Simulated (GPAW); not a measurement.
Runs of GPAW 26.7.0 on SnO2 (Cassiterite). The structure is tetragonal, space group P4_2/mnm (No. 136). The conventional cell has a = 4.738 Å, b = 4.738 Å, c = 3.187 Å, α = 90.00°, β = 90.00°, γ = 90.00°. Sn (site symmetry mmm) is surrounded by 6 O at 2.05 to 2.06 Å. Around O (site symmetry m2m) lie 3 Sn at 2.05 to 2.06 Å. 

```tsv
task	level	potentials or basis	spin	cell	eigensolver	band path	band points	spin axis theta (degrees)	spin axis phi (degrees)	gap on the mesh (eV)	pressure (GPa)	relaxed volume (Å³/atom)	largest force (eV/Å)
band structure	BLYP	PAW data sets generated in the run's folder for this functional, pw	SOC, no magnetisation	as given	davidson	GXMGZRAZ,XR,MA	80	90	0	1.36	14.0	-	0.30
relaxation of cell and atoms	RPBE+D3(BJ)	the program's PAW data sets (release 1.2.1) made for this functional, pw	off	relaxed to 10 GPa	-	-	-	-	-	(c)	10.0	-	-
relaxation of cell and atoms	PW91+D3(BJ)	PAW data sets generated in the run's folder for this functional, pw	off	relaxed	-	-	-	-	-	(b)	0.1	12.28	0.01
relaxation of cell and atoms	TASK	GPAW PAW data sets (gpaw-data 1.2.1), pw	off	relaxed	-	-	-	-	-	2.31	0.1	(a)	0.02
```

Alike in all rows: k mesh 4 × 4 × 5; cutoff (eV) 800; smearing fermi-dirac 0.05 eV; the mesh is coarse, so values aren't converged.

Task: Estimate the missing entries.

Result: (a) 12.56; (b) 0.94; (c) 1.97.

Caveats: the real-space grid changes only in steps as the cell moves (some runs); spin-orbit coupling is left out, which moves the levels of the heavy elements (some runs); spin-orbit coupling was added after a scalar SCF, so levels and gaps hold it while energy, forces, pressure and moments don't (some runs); this program's spin-orbit splittings come out too wide for heavy elements (some runs); the PAW data sets were made with another functional, which shifts forces and pressure a little (some runs).

A k mesh can miss the band edges, and rows without SOC leave out spin-orbit coupling on Sn.

Wall time of the runs with 6 atoms in the input: BLYP band structure, 3.3 min; PW91+D3(BJ) cell relaxation, 7.8 min; RPBE+D3(BJ) cell relaxation, 8 min; TASK cell relaxation, 35 min. They ran on one thread of Arm Neoverse V1 or Intel Xeon Platinum 8488C (Sapphire Rapids). This isn't a like-for-like benchmark. The hosts were shared with other jobs, which can slow a run.
